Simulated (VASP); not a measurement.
HfS2:

```
Hf S
1.0
     3.63966    0.00000    0.00000
    -1.81983    3.15204    0.00000
     0.00000    0.00000    6.05556
Hf S
1 2
Direct
  0.00000 0.00000 0.00000
  0.33333 0.66667 0.23605
  0.66667 0.33333 0.76395
```

The cell is a database's computed one.

- Program: VASP 6.6.1
- Task: relaxation of cell and atoms
- Functional: PBE
- Potentials or basis: VASP PAW PBE potentials, release 64 (Hf_pv, S)
- Cutoff: 600 eV
- k mesh: 8 × 8 × 5
- Occupations: fermi-dirac, width 0.05 eV
- Spin: no spin polarisation

At the start: pressure 1.3 GPa; volume 23.16 Å³/atom.

**Question.** How do energy, volume and symmetry change on relaxing?

**Answer.** Over 26 steps the energy falls by 6.5 meV/atom and the volume is 25.36 Å³/atom (+9.5 %); space group P-3m1 (No. 164, to 0.05 Å).

The path:
```tsv
step	energy change (eV)	largest force (eV/Å)	pressure (GPa)	volume (Å³)
1	0.0000	0.1483	1.33	69.47
2	0.0012	0.2944	-1.54	71.42
3	-0.0046	0.0604	-0.08	70.38
4	-0.0061	0.0775	0.01	70.45
5	-0.0073	0.1013	0.13	70.56
6	-0.0075	0.1118	0.19	70.60
7	-0.0087	0.1044	0.16	70.88
8	-0.0120	0.0817	0.07	71.71
9	-0.0165	0.0336	-0.03	73.37
10	-0.0178	0.0121	-0.02	74.15
11	-0.0190	0.0383	-0.07	75.72
12	-0.0183	0.0057	0.08	74.62
13	-0.0187	0.0200	0.14	75.17
14	-0.0189	0.0291	0.08	75.45
15	-0.0189	0.0315	0.08	75.55
16	-0.0183	0.1259	-0.59	76.62
17	-0.0192	0.0251	-0.18	75.95
18	-0.0193	0.0318	0.08	76.10
19	-0.0194	0.0265	-0.03	76.03
20	-0.0194	0.0266	-0.04	76.03
21	-0.0194	0.0260	-0.07	76.01
22	-0.0194	0.0309	-0.04	76.02
23	-0.0194	0.0302	-0.03	76.03
24	-0.0194	0.0108	0.14	75.95
25	-0.0195	0.0079	0.06	75.98
26	-0.0195	0.0062	0.02	76.09
```

Final structure:
```cif
data_structure
_symmetry_space_group_name_H-M 'P 1'
_symmetry_Int_Tables_number 1
_cell_length_a 3.6451
_cell_length_b 3.6451
_cell_length_c 6.6123
_cell_angle_alpha 90.000
_cell_angle_beta 90.000
_cell_angle_gamma 120.000
_cell_volume 76.09
loop_
_atom_site_label
_atom_site_type_symbol
_atom_site_fract_x
_atom_site_fract_y
_atom_site_fract_z
_atom_site_occupancy
Hf1 Hf 0.00000 0.00000 0.00000 1
S1 S 0.33333 0.66667 0.21835 1
S2 S 0.66667 0.33333 0.78165 1
```

Caveat: this functional lacks dispersion, which binds the layers, so the pressure and a relaxed spacing across them are unreliable.

Time and hardware: the PBE cell relaxation behind this (3 atoms in its input) took 11 min of wall time on one MPI rank of Intel Xeon Platinum 8488C (Sapphire Rapids). Launch command: `mpirun -np 1 vasp_std > vasp.out`. The host was shared, so the time is rough.
